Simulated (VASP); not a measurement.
Runs of VASP 6.6.1 on InTe. It takes space group Fm-3m (No. 225, cubic). Conventional cell: a = 6.160 Å, b = 6.160 Å, c = 6.160 Å, α = 90.00°, β = 90.00°, γ = 90.00°. Around Te (site symmetry m-3m) lie 6 In at 3.08 Å. In (site symmetry m-3m) is surrounded by 6 Te at 3.08 Å. 

```tsv
level	gap on the mesh (eV)	pressure (GPa)	relaxed volume (Å³/atom)
optB86b-vdW	none	0.0	30.36
vdW-DF-cx	none	0.0	29.73
rev-vdW-DF2	none	0.0	30.50
optB88-vdW	none	0.0	31.20
optPBE-vdW	none	0.0	(a)
BEEF-vdW	none	0.0	(c)
vdW-DF	none	0.0	33.59
vdW-DF2	none	0.0	(b)
```

Alike in all rows: task relaxation of cell and atoms; potentials or basis VASP PAW PBE potentials, release 64 (Te, In_d); no spin polarisation; cell relaxed; k mesh 8 × 8 × 8; cutoff (eV) 600; smearing fermi-dirac 0.05 eV.

Q: Fill in the values left out.

A: (a) 31.88; (b) 35.75; (c) 32.46.

Caveats: the PAW data sets were made with another functional, which shifts forces and pressure a little; the volume moved by +11 % from the deposited cell, more than functionals usually miss (some runs); the volume moved by +15 % from the deposited cell, more than functionals usually miss (some runs); the volume moved by over 15 % at a fixed basis, so the end points are rough (some runs); the volume moved by +22 % from the deposited cell, more than functionals usually miss (some runs).

A k mesh can miss the band edges, and the runs leave out spin-orbit coupling on In, Te.

A gap of «none» marks a metal or a gap under the smearing width.

Runs at the PBE level aren't shown here.

Run times: 8 timed runs behind this (inputs of 2 atoms) needed 99 s to 5 min of wall time each (median 3.5 min), on one MPI rank of AMD EPYC 9R45 (Zen 5). Among them: vdW-DF-cx cell relaxation, 99 s; optB86b-vdW cell relaxation, 2.3 min; vdW-DF cell relaxation, 3.4 min; vdW-DF2 cell relaxation, 3.6 min; BEEF-vdW cell relaxation, 4.5 min; rev-vdW-DF2 cell relaxation, 5 min. The times give a sense of scale, and aren't a controlled comparison. The hosts were shared, so the times are rough.
